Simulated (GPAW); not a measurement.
Crystal: SiC (Moissanite 3C).

```xyz
2
Lattice="0.0000 2.1790 2.1790 2.1790 0.0000 2.1790 2.1790 2.1790 0.0000" Properties=species:S:1:pos:R:3 pbc="T T T"
Si    0.0000    0.0000    0.0000
C     3.2685    3.2685    3.2685
```

Base run:

```yaml
Program: GPAW 26.7.0
Functional: RPBE
Potentials_or_basis: the program's PAW data sets (release 1.2.1) made for this functional
Cutoff: 800 eV
Basis: pw
k_mesh: 10 × 10 × 10
Occupations: fermi-dirac, width 0.05 eV
Spin: no spin polarisation
```

Its results: band gap on the k mesh 1.36 eV, indirect (least direct gap 4.55 eV); pressure 7.8 GPa.

Q: The run is repeated on the same cell with these changes: functional from RPBE to LDA. What comes out?

A: Band gap on the k mesh 1.31 eV, indirect (least direct gap 4.51 eV); pressure -3.3 GPa.

LDA binds more tightly than RPBE, so the same cell stands under less pressure.

Not every run made on this cell is shown here.

Wall-clock times with 2 atoms in the input: RPBE band structure, 25 s on one thread of Arm Neoverse V2; LDA band structure, 31 s on one thread of Arm Neoverse V1. The times give a sense of scale, and aren't a controlled comparison. The hosts were shared with other jobs.
